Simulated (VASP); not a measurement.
# B6P (R-3m) in VASP: further runs

The runs below take B6P through electric field gradients, with PBE, r2SCAN.

All numbers are computed with VASP 6.6.1; they aren't measurements. Logs are shortened: lines on timing, memory, paths and dates and some standing lists are left out, and cuts for length are marked.

### 1 The crystal as given

The structure is trigonal, space group R-3m (No. 166). The conventional cell has a = 5.979 Å, b = 5.979 Å, c = 11.828 Å, α = 90.00°, β = 90.00°, γ = 120.00°. Around B (site symmetry m) lie 5 B at 1.75 to 1.80 Å and 1 P at 1.91 Å. Around B (site symmetry m) lie 6 B at 1.74 to 1.88 Å. P (site symmetry 3m) has 3 B at 1.91 Å as nearest neighbours.

The cell is a database's computed one.

### 2 Electric field gradients, PBE

INCAR

```
  PREC = Accurate
  ENCUT = 520
  EDIFF = 1E-8
  ISMEAR = -1
  SIGMA = 0.05
  LREAL = F
  LASPH = T
  NELM = 100
  ALGO = Fast
  ISIF = 2
  LWAVE = F
  LCHARG = F
  GGA = PE
  LEFG = T
  NBANDS = 36
```

KPOINTS

```
Automatic mesh
0
Gamma
  7 7 7
```

POSCAR

```
B6P
1.0
    2.9896833342      1.7260944778      3.9425515572
   -2.9896833342      1.7260944778      3.9425515572
    0.0000000000     -3.4521889556      3.9425515572
B P
12 2
Direct
    0.1840465000      0.7173267000      0.1840465000
    0.1840465000      0.1840465000      0.7173267000
    0.7173267000      0.1840465000      0.1840465000
    0.2826733000      0.8159535000      0.8159535000
    0.8159535000      0.2826733000      0.8159535000
    0.8159535000      0.8159535000      0.2826733000
    0.0128176500      0.3265596500      0.0128176500
    0.0128176500      0.0128176500      0.3265596500
    0.3265596500      0.0128176500      0.0128176500
    0.6734403500      0.9871823500      0.9871823500
    0.9871823500      0.6734403500      0.9871823500
    0.9871823500      0.9871823500      0.6734403500
    0.4052543200      0.4052543200      0.4052543200
    0.5947456800      0.5947456800      0.5947456800
```

Potentials or basis: VASP PAW PBE potentials, release 64 (B, P).

On the command line:

```console
> cat potpaw_PBE.64/B/POTCAR potpaw_PBE.64/P/POTCAR > POTCAR
> mpirun -np 1 vasp_std > vasp.out
```

OUTCAR:

```text
PREC = Accurate
   ENCUT = 520
   EDIFF = 1E-8
   ISMEAR = -1
   LREAL = F
   LASPH = T
   NELM = 100
   ISIF = 2
   GGA = PE

 ion  position               nearest neighbor table
   1  0.184  0.717  0.184-   6 1.75   4 1.75   8 1.77   9 1.77  11 1.80  13 1.91
   2  0.184  0.184  0.717-   4 1.75   5 1.75   7 1.77   9 1.77  12 1.80  13 1.91
   3  0.717  0.184  0.184-   6 1.75   5 1.75   8 1.77   7 1.77  10 1.80  13 1.91
   4  0.283  0.816  0.816-   2 1.75   1 1.75  12 1.77  11 1.77   9 1.80  14 1.91
   5  0.816  0.283  0.816-   2 1.75   3 1.75  12 1.77  10 1.77   7 1.80  14 1.91
   6  0.816  0.816  0.283-   1 1.75   3 1.75  10 1.77  11 1.77   8 1.80  14 1.91
   7  0.013  0.327  0.013-  11 1.74   2 1.77   3 1.77   5 1.80   9 1.88   8 1.88
   8  0.013  0.013  0.327-  12 1.74   3 1.77   1 1.77   6 1.80   9 1.88   7 1.88
   9  0.327  0.013  0.013-  10 1.74   2 1.77   1 1.77   4 1.80   7 1.88   8 1.88
  10  0.673  0.987  0.987-   9 1.74   6 1.77   5 1.77   3 1.80  11 1.88  12 1.88
  11  0.987  0.673  0.987-   7 1.74   6 1.77   4 1.77   1 1.80  10 1.88  12 1.88
  12  0.987  0.987  0.673-   8 1.74   5 1.77   4 1.77   2 1.80  10 1.88  11 1.88
  13  0.405  0.405  0.405-   1 1.91   3 1.91   2 1.91  14 2.24
  14  0.595  0.595  0.595-   4 1.91   5 1.91   6 1.91  13 2.24

  LATTYP: Found a trigonal (rhomboedric) cell.
 ALAT       =     5.2403550802
 COS(alpha) =     0.3490330404

  Lattice vectors:

 A1 = (   2.9896833342,   1.7260944778,   3.9425515572)
 A2 = (  -2.9896833342,   1.7260944778,   3.9425515572)
 A3 = (   0.0000000000,  -3.4521889556,   3.9425515572)

Analysis of symmetry for initial positions (statically):
=====================================================================
 Subroutine PRICEL returns:
 Original cell was already a primitive cell.

 Routine SETGRP: Setting up the symmetry group for a
 trigonal (rhombohedral) supercell.

 Subroutine GETGRP returns: Found 12 space group operations
 (whereof 12 operations were pure point group operations)
 out of a pool of 12 trial point group operations.

The static configuration has the point symmetry D_3d.

Analysis of symmetry for dynamics (positions and initial velocities):
=====================================================================
 Subroutine PRICEL returns:
 Original cell was already a primitive cell.

 Routine SETGRP: Setting up the symmetry group for a
 trigonal (rhombohedral) supercell.

 Subroutine GETGRP returns: Found 12 space group operations
 (whereof 12 operations were pure point group operations)
 out of a pool of 12 trial point group operations.

[... 1119 lines left out ...]
      1.59434      0.92049      4.27932         0.025192      0.014544     -0.013834
     -1.59434     -0.92049      7.54833        -0.025192     -0.014544      0.013834
      1.59434     -0.92049      7.54833         0.025192     -0.014544      0.013834
      0.00000      1.84098      7.54833        -0.000000      0.029089      0.013834
     -0.93799      0.54155      1.38855         0.005995     -0.003461      0.012133
      0.00000     -1.08310      1.38855        -0.000000      0.006923      0.012133
      0.93799      0.54155      1.38855        -0.005995     -0.003461      0.012133
     -0.93799     -0.54155     10.43911         0.005995      0.003461     -0.012133
      0.93799     -0.54155     10.43911        -0.005995      0.003461     -0.012133
      0.00000      1.08310     10.43911        -0.000000     -0.006923     -0.012133
      0.00000      0.00000      4.79321        -0.000000      0.000000     -0.028905
      0.00000      0.00000      7.03445        -0.000000      0.000000      0.028905
 -----------------------------------------------------------------------------------
    total drift:                                0.000000     -0.000000      0.000000

  FREE ENERGIE OF THE ION-ELECTRON SYSTEM (eV)
  ---------------------------------------------------
  free  energy   TOTEN  =       -95.3433311711 eV

  energy  without entropy=      -95.3433311710  energy(sigma->0) =      -95.34333117

 Electric field gradients (V/A^2)
---------------------------------------------------------------------
 ion       V_xx      V_yy      V_zz      V_xy      V_xz      V_yz
---------------------------------------------------------------------
   1      -0.379    -0.209     0.588     0.147     0.405    -0.234
   2      -0.124    -0.464     0.588    -0.000    -0.000     0.468
   3      -0.379    -0.209     0.588    -0.147    -0.405    -0.234
   4      -0.379    -0.209     0.588    -0.147    -0.405    -0.234
   5      -0.379    -0.209     0.588     0.147     0.405    -0.234
   6      -0.124    -0.464     0.588    -0.000    -0.000     0.468
   7      -0.058     4.156    -4.098     3.649    10.885    -6.284
   8       6.262    -2.165    -4.098     0.000     0.000    12.569
   9      -0.058     4.156    -4.098    -3.649   -10.885    -6.284
  10      -0.058     4.156    -4.098    -3.649   -10.885    -6.284
  11      -0.058     4.156    -4.098     3.649    10.885    -6.284
  12       6.262    -2.165    -4.098    -0.000    -0.000    12.569
  13     -42.152   -42.152    84.304     0.000    -0.000    -0.000
  14     -42.152   -42.152    84.304    -0.000    -0.000    -0.000
---------------------------------------------------------------------

 Electric field gradients after diagonalization (V/A^2)
 (convention: |V_zz| > |V_xx| > |V_yy|)
----------------------------------------------------------------------
 ion       V_xx      V_yy      V_zz     asymmetry (V_yy - V_xx)/ V_zz
----------------------------------------------------------------------
   1      -0.642    -0.124     0.766       0.676
   2      -0.642    -0.124     0.766       0.676
   3      -0.642    -0.124     0.766       0.676
   4      -0.642    -0.124     0.766       0.676
   5      -0.642    -0.124     0.766       0.676
   6      -0.642    -0.124     0.766       0.676
   7       9.475     6.262   -15.737       0.204
   8       9.475     6.262   -15.737       0.204
   9       9.475     6.262   -15.737       0.204
  10       9.475     6.262   -15.737       0.204
  11       9.475     6.262   -15.737       0.204
  12       9.475     6.262   -15.737       0.204
  13     -42.152   -42.152    84.304       0.000
  14     -42.152   -42.152    84.304       0.000
----------------------------------------------------------------------

           NMR quadrupolar parameters

 Cq : quadrupolar parameter    Cq=e*Q*V_zz/h
 eta: asymmetry parameters     (V_yy - V_xx)/ V_zz
 Q  : nuclear electric quadrupole moment in mb (millibarn)
----------------------------------------------------------------------
 ion       Cq(MHz)       eta       Q (mb)
----------------------------------------------------------------------
   1       0.002       0.676       1.000
   2       0.002       0.676       1.000
   3       0.002       0.676       1.000
   4       0.002       0.676       1.000
   5       0.002       0.676       1.000
   6       0.002       0.676       1.000
   7      -0.038       0.204       1.000
   8      -0.038       0.204       1.000
   9      -0.038       0.204       1.000
  10      -0.038       0.204       1.000
  11      -0.038       0.204       1.000
  12      -0.038       0.204       1.000
  13       0.204       0.000       1.000
  14       0.204       0.000       1.000
----------------------------------------------------------------------
```

Wall time 2 min (1 thread of Intel Xeon 6975P-C (Granite Rapids), shared host); peak memory 0.31 GiB.

What came out:

| Item | Value |
| --- | --- |
| Free energy | -95.3433 eV |
| Pressure | 1.3 GPa |
| Largest force | 0.032 eV/Å |
| Band gap on the k mesh | 2.62 eV, indirect (least direct gap 2.64 eV) |

Forces in eV/Å, atoms in the order of the input:
```
B   -0.025  0.015 -0.014
B    0.000 -0.029 -0.014
B    0.025  0.015 -0.014
B   -0.025 -0.015  0.014
B    0.025 -0.015  0.014
B    0.000  0.029  0.014
B    0.006 -0.003  0.012
B    0.000  0.007  0.012
B   -0.006 -0.003  0.012
B    0.006  0.003 -0.012
B   -0.006  0.003 -0.012
B    0.000 -0.007 -0.012
P    0.000  0.000 -0.029
P    0.000  0.000  0.029
```

Electric field gradients, principal values (V/Å²):
```tsv
atom	Vxx	Vyy	Vzz
1 B	-0.124	-0.642	0.766
2 B	-0.124	-0.642	0.766
3 B	-0.124	-0.642	0.766
4 B	-0.124	-0.642	0.766
5 B	-0.124	-0.642	0.766
6 B	-0.124	-0.642	0.766
7 B	6.262	9.475	-15.737
8 B	6.262	9.475	-15.737
9 B	6.262	9.475	-15.737
10 B	6.262	9.475	-15.737
11 B	6.262	9.475	-15.737
12 B	6.262	9.475	-15.737
13 P	-42.152	-42.152	84.304
14 P	-42.152	-42.152	84.304
```

Caveat: an odd mesh through Γ misses points on the zone boundary, where band edges often lie.

### 3 Electric field gradients, r2SCAN

POSCAR is that of step 2.

INCAR.step1

```
PREC = Accurate ; ENCUT = 520
ISMEAR = -1 ; SIGMA = 0.05
LREAL = False ; LASPH = True
NELM = 100 ; NBANDS = 36
GGA = PE ; ALGO = Normal
EDIFF = 1E-4 ; LWAVE = True
LCHARG = False
```

INCAR.step2

```
PREC = Accurate ; ENCUT = 520
EDIFF = 1E-8 ; ISMEAR = -1
SIGMA = 0.05 ; LREAL = False
LASPH = True ; NELM = 100
ALGO = Normal ; ISIF = 2
LWAVE = False ; LCHARG = False
METAGGA = R2SCAN ; LMIXTAU = True
LEFG = True ; NBANDS = 36
ISTART = 1
```

KPOINTS

```
regular mesh
0
Gamma
  7 7 7
```

Potentials or basis: VASP PAW PBE potentials, release 64 (B, P).

On the command line:

```console
> cat potpaw_PBE.64/B/POTCAR potpaw_PBE.64/P/POTCAR > POTCAR
> cp INCAR.step1 INCAR
> mpirun -np 1 vasp_std > vasp.out
> cp INCAR.step2 INCAR
> mpirun -np 1 vasp_std > vasp.out
```

OUTCAR:

```text
PREC = Accurate
   ENCUT = 520
   EDIFF = 1E-8
   ISMEAR = -1
   LREAL = False
   LASPH = True
   NELM = 100
   ISIF = 2
   METAGGA = R2SCAN
   ISTART = 1

 ion  position               nearest neighbor table
   1  0.184  0.717  0.184-   6 1.75   4 1.75   8 1.77   9 1.77  11 1.80  13 1.91
   2  0.184  0.184  0.717-   4 1.75   5 1.75   7 1.77   9 1.77  12 1.80  13 1.91
   3  0.717  0.184  0.184-   6 1.75   5 1.75   8 1.77   7 1.77  10 1.80  13 1.91
   4  0.283  0.816  0.816-   2 1.75   1 1.75  12 1.77  11 1.77   9 1.80  14 1.91
   5  0.816  0.283  0.816-   2 1.75   3 1.75  12 1.77  10 1.77   7 1.80  14 1.91
   6  0.816  0.816  0.283-   1 1.75   3 1.75  10 1.77  11 1.77   8 1.80  14 1.91
   7  0.013  0.327  0.013-  11 1.74   2 1.77   3 1.77   5 1.80   9 1.88   8 1.88
   8  0.013  0.013  0.327-  12 1.74   3 1.77   1 1.77   6 1.80   9 1.88   7 1.88
   9  0.327  0.013  0.013-  10 1.74   2 1.77   1 1.77   4 1.80   7 1.88   8 1.88
  10  0.673  0.987  0.987-   9 1.74   6 1.77   5 1.77   3 1.80  11 1.88  12 1.88
  11  0.987  0.673  0.987-   7 1.74   6 1.77   4 1.77   1 1.80  10 1.88  12 1.88
  12  0.987  0.987  0.673-   8 1.74   5 1.77   4 1.77   2 1.80  10 1.88  11 1.88
  13  0.405  0.405  0.405-   1 1.91   3 1.91   2 1.91  14 2.24
  14  0.595  0.595  0.595-   4 1.91   5 1.91   6 1.91  13 2.24

  LATTYP: Found a trigonal (rhomboedric) cell.
 ALAT       =     5.2403550802
 COS(alpha) =     0.3490330404

  Lattice vectors:

[... 1182 lines left out ...]
  10      -0.135     4.231    -4.095    -3.781   -11.108    -6.413
  11      -0.135     4.231    -4.095     3.781    11.108    -6.413
  12       6.414    -2.318    -4.095    -0.000     0.000    12.827
  13     -42.983   -42.983    85.967    -0.000    -0.000    -0.000
  14     -42.983   -42.983    85.967    -0.000    -0.000    -0.000
---------------------------------------------------------------------

 Electric field gradients after diagonalization (V/A^2)
 (convention: |V_zz| > |V_xx| > |V_yy|)
----------------------------------------------------------------------
 ion       V_xx      V_yy      V_zz     asymmetry (V_yy - V_xx)/ V_zz
----------------------------------------------------------------------
   1      -0.614    -0.109     0.723       0.698
   2      -0.614    -0.109     0.723       0.698
   3      -0.614    -0.109     0.723       0.698
   4      -0.614    -0.109     0.723       0.698
   5      -0.614    -0.109     0.723       0.698
   6      -0.614    -0.109     0.723       0.698
   7       9.650     6.414   -16.064       0.201
   8       9.650     6.414   -16.064       0.201
   9       9.650     6.414   -16.064       0.201
  10       9.650     6.414   -16.064       0.201
  11       9.650     6.414   -16.064       0.201
  12       9.650     6.414   -16.064       0.201
  13     -42.983   -42.983    85.967       0.000
  14     -42.983   -42.983    85.967       0.000
----------------------------------------------------------------------

           NMR quadrupolar parameters

 Cq : quadrupolar parameter    Cq=e*Q*V_zz/h
 eta: asymmetry parameters     (V_yy - V_xx)/ V_zz
 Q  : nuclear electric quadrupole moment in mb (millibarn)
----------------------------------------------------------------------
 ion       Cq(MHz)       eta       Q (mb)
----------------------------------------------------------------------
   1       0.002       0.698       1.000
   2       0.002       0.698       1.000
   3       0.002       0.698       1.000
   4       0.002       0.698       1.000
   5       0.002       0.698       1.000
   6       0.002       0.698       1.000
   7      -0.039       0.201       1.000
   8      -0.039       0.201       1.000
   9      -0.039       0.201       1.000
  10      -0.039       0.201       1.000
  11      -0.039       0.201       1.000
  12      -0.039       0.201       1.000
  13       0.208       0.000       1.000
  14       0.208       0.000       1.000
----------------------------------------------------------------------
```

OUTCAR.step1:

```text
PREC = Accurate
   ENCUT = 520
   ISMEAR = -1
   LREAL = False
   LASPH = True
   NELM = 100
[... 1182 lines left out ...]
      0.00000      1.08310     10.43911        -0.000000     -0.006177     -0.012440
      0.00000      0.00000      4.79321        -0.000000      0.000000     -0.028413
      0.00000      0.00000      7.03445        -0.000000     -0.000000      0.028413
 -----------------------------------------------------------------------------------
    total drift:                                0.000000     -0.000000      0.000000

  FREE ENERGIE OF THE ION-ELECTRON SYSTEM (eV)
  ---------------------------------------------------
  free  energy   TOTEN  =       -95.3433173186 eV

  energy  without entropy=      -95.3433173185  energy(sigma->0) =      -95.34331732
```

It took 5.7 min on 1 thread of Intel Xeon 6975P-C (Granite Rapids), shared host; peak memory 0.33 GiB.

Results:

```
Free energy            : -110.6948 eV
Pressure               : -0.1 GPa
Largest force          : 0.010 eV/Å
Band gap on the k mesh : 2.85 eV, indirect (least direct gap 2.88 eV)
```

Forces in eV/Å, atoms in the order of the input:
```
B    0.008 -0.004 -0.001
B    0.000  0.009 -0.001
B   -0.008 -0.004 -0.001
B    0.008  0.004  0.001
B   -0.008  0.004  0.001
B    0.000 -0.009  0.001
B   -0.007  0.004  0.001
B    0.000 -0.008  0.001
B    0.007  0.004  0.001
B   -0.007 -0.004 -0.001
B    0.007 -0.004 -0.001
B    0.000  0.008 -0.001
P    0.000  0.000  0.010
P    0.000  0.000 -0.010
```

Stress tensor (GPa, compression positive):
```
-0.12  0.00  0.00
 0.00 -0.12  0.00
 0.00  0.00 -0.04
```

Electric field gradients, principal values (V/Å²):
```tsv
atom	Vxx	Vyy	Vzz
1 B	-0.109	-0.614	0.723
2 B	-0.109	-0.614	0.723
3 B	-0.109	-0.614	0.723
4 B	-0.109	-0.614	0.723
5 B	-0.109	-0.614	0.723
6 B	-0.109	-0.614	0.723
7 B	6.414	9.650	-16.064
8 B	6.414	9.650	-16.064
9 B	6.414	9.650	-16.064
10 B	6.414	9.650	-16.064
11 B	6.414	9.650	-16.064
12 B	6.414	9.650	-16.064
13 P	-42.983	-42.983	85.967
14 P	-42.983	-42.983	85.967
```

Caveat: the PAW data sets were made with another functional, which shifts forces and pressure a little; an odd mesh through Γ misses points on the zone boundary, where band edges often lie.
